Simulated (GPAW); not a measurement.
# InAs (F-43m) in GPAW: settings compared

Aim: see how the results for InAs move with the level of theory and the settings. Levels: optB88-vdW, C09-vdW, PBE, BLYP. Tasks: equation of state, band structure.

All numbers are computed with GPAW 26.7.0; they aren't measurements. Logs are shortened: lines on timing, memory, paths and dates and some standing lists are left out, and cuts for length are marked. The log counts tension as positive stress, the text compression.

**What was measured.**

From a printed reference work, data compilation, for a bulk crystal of InAs at 4.2 K: band gap 0.418 eV (direct).

The runs below are set against these values where they give the same quantity.

### Step 1. The crystal as given

The structure is cubic, space group F-43m (No. 216). Conventional cell: a = 6.036 Å, b = 6.036 Å, c = 6.036 Å, α = 90.00°, β = 90.00°, γ = 90.00°. In (site symmetry -43m) has 4 As at 2.61 Å as nearest neighbours. As (site symmetry -43m) is surrounded by 4 In at 2.61 Å.

### Step 2. Equation of state, optB88-vdW

Contents of run.py:

```python
from ase.eos import EquationOfState
from ase.io import Trajectory
from ase.spacegroup import crystal
from ase.units import GPa
from gpaw import GPAW, PW

# In 4a
# As 4c
atoms = crystal(['In', 'As'],
                basis=[[0.0, 0.0, 0.0],
                       [0.25, 0.25, 0.25]],
                spacegroup=216, setting=1,  # F-43m
                cellpar=[6.036, 6.036, 6.036, 90.0, 90.0, 90.0],
                primitive_cell=True)

traj = Trajectory('eos.traj', 'w')
volumes, energies = [], []
for x in [0.94, 0.96, 0.98, 1.0, 1.02, 1.04, 1.06]:
    a = atoms.copy()
    a.set_cell(atoms.cell * x**(1 / 3), scale_atoms=True)
    calc = GPAW(mode=PW(600),
                xc={'name': 'optB88-vdW', 'backend': 'libvdwxc'},
                kpts={'size': (6, 6, 6), 'gamma': True},
                occupations={'name': 'fermi-dirac', 'width': 0.05},
                nbands=18,
                convergence={'density': 1e-05, 'energy': 1e-05},
                maxiter=150,
                legacy_gpaw=True,
                txt=f'eos-{x:.2f}.txt')
    a.calc = calc
    energies.append(a.get_potential_energy(force_consistent=True))
    volumes.append(a.get_volume())
    calc.write(f'eos-{x:.2f}.gpw')
    traj.write(a)
    print(f'{x:.2f} {volumes[-1]:10.4f} A^3 {energies[-1]:14.6f} eV', flush=True)

v0, e0, B = EquationOfState(volumes, energies, eos='birchmurnaghan').fit()
print(f'V0 = {v0:.4f} A^3, E0 = {e0:.6f} eV, B0 = {B / GPa:.2f} GPa')
```

Potentials or basis: GPAW PAW data sets (gpaw-data 1.2.1), pw.

Command:

```bash
OMP_NUM_THREADS=1 python run.py
```

The log of the run:

```text
___ ___ ___ _ _ _
 |   |   |_  | | | |
 | | | | | . | | | |
 |__ |  _|___|_____|  26.7.0
 |___|_|

Input parameters:
  convergence: {density: 1e-05,
                energy: 1e-05}
  kpts: {gamma: True,
         size: (6, 6, 6)}
  maxiter: 150
  mode: {ecut: 600.0,
         name: pw}
  nbands: 18
  occupations: {name: fermi-dirac,
                width: 0.05}
  xc: {backend: libvdwxc,
       name: optB88-vdW}

System changes: positions, numbers, cell, pbc, initial_charges, initial_magmoms

Initialize ...

species:
  In:
    name:    Indium
    Z:       49.0
    valence: 13
    core:    36
    charge:  0.0  # [|e|]
    compensation charges:
      type: gauss
      rc: 0.36  # [Å]
      lmax: 2
    cutoffs:
      filter: 2.09  # [Å]
      core: 2.48  # [Å]
    projectors
    | kind |    occ | energy [eV] | rcut [Å] |
    |------|--------|-------------|----------|
    |   5s |  2.000 |      -8.203 |    1.185 |
    |   5p |  1.000 |      -2.521 |    1.244 |
    |   4d | 10.000 |     -18.629 |    1.148 |
    |    s |        |      19.008 |    1.185 |
    |    p |        |      24.691 |    1.244 |
    |    d |        |       8.583 |    1.148 |

    Using partial waves for In as LCAO basis

  As:
    name:    Arsenic
    Z:       33.0
    valence: 5
    core:    28
    charge:  0.0  # [|e|]
    compensation charges:
      type: gauss
      rc: 0.33  # [Å]
      lmax: 2
    cutoffs:
      filter: 1.87  # [Å]
      core: 2.96  # [Å]
    projectors
    | kind |    occ | energy [eV] | rcut [Å] |
    |------|--------|-------------|----------|
    |   4s |  2.000 |     -14.487 |    1.058 |
    |   4p |  3.000 |      -5.196 |    1.058 |
    |    s |        |      12.725 |    1.058 |
    |    p |        |      22.016 |    1.058 |
    |    d |        |       0.000 |    1.058 |

    Using partial waves for As as LCAO basis

Reference energy: -221478.393260  # eV

Spin-paired calculation

Convergence criteria:
 Maximum [total energy] change in last 3 cyles: 1e-05 eV / valence electron
 Maximum integral of absolute [dens]ity change: 1e-05 electrons / valence electron
 Maximum integral of absolute [eigenst]ate change: 4e-08 eV^2 / valence electron
 Maximum number of scf [iter]ations: 150
 (Square brackets indicate name in SCF output, whereas a 'c' in
 the SCF output indicates the quantity has converged.)

Symmetries present (total): 24

  ( 1  0  0)  ( 1  0  0)  ( 1  0 -1)  ( 1  0 -1)  ( 1 -1  0)  ( 1 -1  0)
  ( 0  1  0)  ( 0  0  1)  ( 0  1 -1)  ( 0  0 -1)  ( 0 -1  1)  ( 0 -1  0)
  ( 0  0  1)  ( 0  1  0)  ( 0  0 -1)  ( 0  1 -1)  ( 0 -1  0)  ( 0 -1  1)

  ( 0  1  0)  ( 0  1  0)  ( 0  1 -1)  ( 0  1 -1)  ( 0  0  1)  ( 0  0  1)
  ( 1  0  0)  ( 0  0  1)  ( 1  0 -1)  ( 0  0 -1)  ( 1  0  0)  ( 0  1  0)
  ( 0  0  1)  ( 1  0  0)  ( 0  0 -1)  ( 1  0 -1)  ( 0  1  0)  ( 1  0  0)

  ( 0  0 -1)  ( 0  0 -1)  ( 0 -1  1)  ( 0 -1  1)  ( 0 -1  0)  ( 0 -1  0)
  ( 1  0 -1)  ( 0  1 -1)  ( 1 -1  0)  ( 0 -1  0)  ( 1 -1  0)  ( 0 -1  1)
  ( 0  1 -1)  ( 1  0 -1)  ( 0 -1  0)  ( 1 -1  0)  ( 0 -1  1)  ( 1 -1  0)

  (-1  1  0)  (-1  1  0)  (-1  0  1)  (-1  0  1)  (-1  0  0)  (-1  0  0)
  (-1  0  1)  (-1  0  0)  (-1  1  0)  (-1  0  0)  (-1  1  0)  (-1  0  1)
  (-1  0  0)  (-1  0  1)  (-1  0  0)  (-1  1  0)  (-1  0  1)  (-1  1  0)

216 k-points: 6 x 6 x 6 Monkhorst-Pack grid + [1/12,1/12,1/12]
16 k-points in the irreducible part of the Brillouin zone
       k-points in crystal coordinates                weights
   0:     0.00000000    0.00000000    0.00000000          1/216
   1:     0.16666667    0.16666667    0.00000000          6/216
   2:     0.16666667    0.16666667    0.16666667          8/216
   3:     0.33333333    0.16666667    0.16666667         12/216
   4:     0.33333333    0.33333333   -0.33333333         12/216
   5:     0.33333333    0.33333333    0.00000000          6/216
   6:     0.33333333    0.33333333    0.16666667         24/216
   7:     0.33333333    0.33333333    0.33333333          8/216
   8:     0.50000000    0.33333333   -0.33333333         24/216
   9:     0.50000000    0.33333333   -0.16666667         12/216
          ...
  15:     0.50000000    0.50000000    0.50000000          4/216

Wave functions: Plane wave expansion
  Cutoff energy: 600.000 eV
  Number of coefficients (min, max): 1700, 1759
  Pulay-stress correction: 0.000000 eV/Ang^3 (de/decut=0.000000)
  Using FFTW library
  ScaLapack parameters: grid=1x1, blocksize=None
  Wavefunction extrapolation:
    Improved wavefunction reuse through dual PAW basis

Occupation numbers: Fermi-Dirac:
  width: 0.0500  # eV

Eigensolver
   Davidson(niter=2)

Densities:
  Coarse grid: 24*24*24 grid
  Fine grid: 48*48*48 grid
  Total Charge: 0.000000

Density mixing:
  Method: separate
  Backend: msr1
  Linear mixing parameter: 0.05
  old densities: 10
  Width of damping distribution: 1.1
  Damping of long wavelength oscillations: 20

Hamiltonian:
  XC and Coulomb potentials evaluated on a 48*48*48 grid
  Using the optB88 Exchange-Correlation functional
  External potential:
    NoExternalPotential

XC parameters: optB88 with libvdwxc
  Mode: serial
  Semilocal: GGA_X_OPTB88_VDW+LDA_C_PW with 2 nearest neighbor stencil
  Corresponding non-local functional: vdW-DF
  Local blocksize: 48 x 48 x 48
  PAW datasets: PBE

Number of atoms: 2
Number of atomic orbitals: 13
Number of bands in calculation: 18
Number of valence electrons: 18
Bands to converge: occupied

... initialized

Initializing position-dependent things.

Density initialized from atomic densities
Creating initial wave functions:
  13 bands from LCAO basis set
  5 bands from random numbers

           As

       In

Atomic positions and initial magnetic moments

Positions:
   0 In     0.000000    0.000000    0.000000    ( 0.0000,  0.0000,  0.0000)
   1 As     1.478195    1.478195    1.478195    ( 0.0000,  0.0000,  0.0000)

Unit cell:
           periodic     x           y           z      points  spacing
  1. axis:    yes    0.000000    2.956391    2.956391    24     0.1422
  2. axis:    yes    2.956391    0.000000    2.956391    24     0.1422
  3. axis:    yes    2.956391    2.956391    0.000000    24     0.1422

  Lengths:   4.180968   4.180968   4.180968
  Angles:   60.000000  60.000000  60.000000

Effective grid spacing dv^(1/3) = 0.1552

iter:   1   -64.494093
iter:   2   -64.442307   -2.04  -1.14
iter:   3   -64.231063   -1.78  -1.18
iter:   4   -64.229684   -3.11  -1.79
iter:   5   -64.230080   -3.70  -2.22
iter:   6   -64.229942   -4.65  -3.04
iter:   7   -64.229941c  -5.59  -3.56
iter:   8   -64.229942c  -6.27  -3.79
iter:   9   -64.229942c  -7.25  -4.62
iter:  10   -64.229942c  -7.84c -4.98
iter:  11   -64.229942c  -8.77c -5.38c

Converged after 11 iterations.

Dipole moment: (-3.196513, -3.196513, -3.196513) |e|*Ang

Energy contributions relative to reference atoms: (reference = -221478.393260)

Kinetic:        +39.677921
Potential:      -35.460463
External:        +0.000000
XC:             -68.392093
Entropy (-ST):   -0.000969
Local:           -0.054823
SIC:             +0.000000
--------------------------
Free energy:    -64.230427
Extrapolated:   -64.229942

Non-local optB88 correlation energy: 1.547642
Semilocal GGA_X_OPTB88_VDW+LDA_C_PW energy: -134.651329
(Not including atomic contributions)
Showing only first 2 kpts
 Kpt  Band  Eigenvalues  Occupancy
  0     7      5.48807    1.65840
  0     8      5.48807    1.65840
  0     9      5.56396    1.03099
  0    10      9.40736    0.00000

  1     7      4.55995    2.00000
  1     8      4.55995    2.00000
  1     9      7.94263    0.00000
  1    10      8.33462    0.00000

Fermi level: 5.56706

No gap
No difference between direct/indirect transitions
Writing to eos-0.94.gpw (mode='')
```

Wall time 47 s (1 thread of Intel Xeon Platinum 8488C (Sapphire Rapids), shared host); peak memory 0.21 GiB.

Results:

```
Equilibrium volume : 29.66 Å³/atom (rough: see the caveat)
Bulk modulus       : 50 GPa (rough)
```

Energy against volume, from the lowest point:
```tsv
volume (Å³/atom)	energy (meV/atom)
25.840	97.22
26.389	68.15
26.939	44.95
27.489	26.92
28.039	13.84
28.588	5.08
29.138	0.00
```

Caveat: the minimum lies near or beyond the end of the volumes run; the PAW data sets were made with another functional, which shifts forces and pressure a little.

### Step 3. Band structure, C09-vdW, spin-orbit coupling, no magnetisation

Contents of run.py:

```python
import numpy as np
from ase.dft.bandgap import bandgap
from ase.io import read, write
from gpaw import GPAW, PW
from gpaw.spinorbit import soc_eigenstates

atoms = read('InAs.xyz')

calc = GPAW(mode=PW(600),
            xc={'name': 'C09-vdW', 'backend': 'libvdwxc'},
            kpts={'size': (6, 6, 6), 'gamma': True},
            occupations={'name': 'fermi-dirac', 'width': 0.05},
            nbands=18,
            convergence={'density': 1e-05, 'energy': 1e-05},
            maxiter=150,
            txt='gpaw.txt')
atoms.calc = calc
energy = atoms.get_potential_energy()
forces = atoms.get_forces()
calc.write('gs.gpw')
write('result.traj', atoms)
print(f'Energy: {energy:.6f} eV')
print('Forces (eV/A):')
print(forces.round(4))
print('Fermi level:', round(calc.get_fermi_level(), 4), 'eV')
print(f'Gap: {bandgap(calc)[0]:.4f} eV, direct: {bandgap(calc, direct=True)[0]:.4f} eV')

path = atoms.cell.bandpath('GXWKGLUWLK,UX', npoints=100, eps=1e-4)
bs_calc = calc.fixed_density(kpts=path, symmetry='off', nbands=30,
                             convergence={'bands': 'CBM+6.0', 'eigenstates': 1e-6}, txt='bands.txt')
bs = bs_calc.band_structure()
bs.write('bs.json')
print(f'Gap on the path: {bandgap(bs_calc)[0]:.4f} eV')

soc = soc_eigenstates(bs_calc, theta=90, phi=0)
np.savetxt('soc_bands.dat', soc.eigenvalues(), fmt='%.4f')
mesh = soc_eigenstates('gs.gpw', theta=90, phi=0)
np.savetxt('soc_mesh.dat', mesh.eigenvalues(), fmt='%.4f')
print('Fermi level with spin-orbit coupling:', round(mesh.fermi_level, 4), 'eV')
```

Contents of InAs.xyz:

```xyz
2
Lattice="0.0000000000 3.0180000000 3.0180000000 3.0180000000 0.0000000000 3.0180000000 3.0180000000 3.0180000000 0.0000000000" Properties=species:S:1:pos:R:3 pbc="T T T"
In     0.0000000000      0.0000000000      0.0000000000
As     4.5270000000      4.5270000000      4.5270000000
```

Potentials or basis: GPAW PAW data sets (gpaw-data 1.2.1), pw.

Command:

```bash
OMP_NUM_THREADS=1 python run.py
```

Wall time 34 s (1 thread of Intel Xeon Platinum 8488C (Sapphire Rapids), shared host); peak memory 0.36 GiB.

It converged, with:

```yaml
Free_energy: 73.4027 eV
Band_gap_along_the_path: none (metal or under the smearing width)
```

Levels at the corners of the path, in eV from the Fermi level:
| point | band 14 | band 15 | band 16 | band 17 | band 18 | band 19 | band 20 | band 21 | band 22 | band 23 |
| --- | --- | --- | --- | --- | --- | --- | --- | --- | --- | --- |
| Γ | -0.37 | -0.34 | -0.34 | 0.00 | 0.00 | 0.00 | 0.00 | 3.39 | 3.39 | 3.90 |
| X | -5.99 | -2.49 | -2.49 | -2.49 | -2.49 | 1.30 | 1.30 | 1.87 | 1.87 | 8.94 |
| W | -5.82 | -3.19 | -3.14 | -3.09 | -3.00 | 3.96 | 4.08 | 4.13 | 4.17 | 4.66 |
| K | -5.83 | -3.48 | -3.47 | -2.11 | -2.11 | 1.89 | 1.90 | 4.07 | 4.13 | 7.00 |
| Γ | -0.37 | -0.34 | -0.34 | 0.00 | 0.00 | 0.00 | 0.00 | 3.39 | 3.39 | 3.90 |
| L | -5.94 | -1.27 | -1.27 | -1.00 | -1.00 | 0.78 | 0.78 | 4.39 | 4.39 | 4.59 |
| U | -5.83 | -3.48 | -3.47 | -2.11 | -2.11 | 1.89 | 1.90 | 4.07 | 4.13 | 7.00 |
| W | -5.82 | -3.19 | -3.14 | -3.09 | -3.00 | 3.96 | 4.08 | 4.13 | 4.17 | 4.66 |
| L | -5.94 | -1.27 | -1.27 | -1.00 | -1.00 | 0.78 | 0.78 | 4.39 | 4.39 | 4.59 |
| K | -5.83 | -3.48 | -3.47 | -2.11 | -2.11 | 1.89 | 1.90 | 4.07 | 4.13 | 7.00 |
| U | -5.83 | -3.48 | -3.47 | -2.11 | -2.11 | 1.89 | 1.90 | 4.07 | 4.13 | 7.00 |
| X | -5.99 | -2.49 | -2.49 | -2.49 | -2.49 | 1.30 | 1.30 | 1.87 | 1.87 | 8.94 |

Caveat: spin-orbit coupling was added after a scalar SCF, so levels and gaps hold it while energy, forces, pressure and moments don't; this program's spin-orbit splittings come out too wide for heavy elements; the PAW data sets were made with another functional, which shifts forces and pressure a little; this crystal is a semiconductor, whose small gap the functional closes, so the metal is an error of the method.

(Part 1 of 2 ends here.)
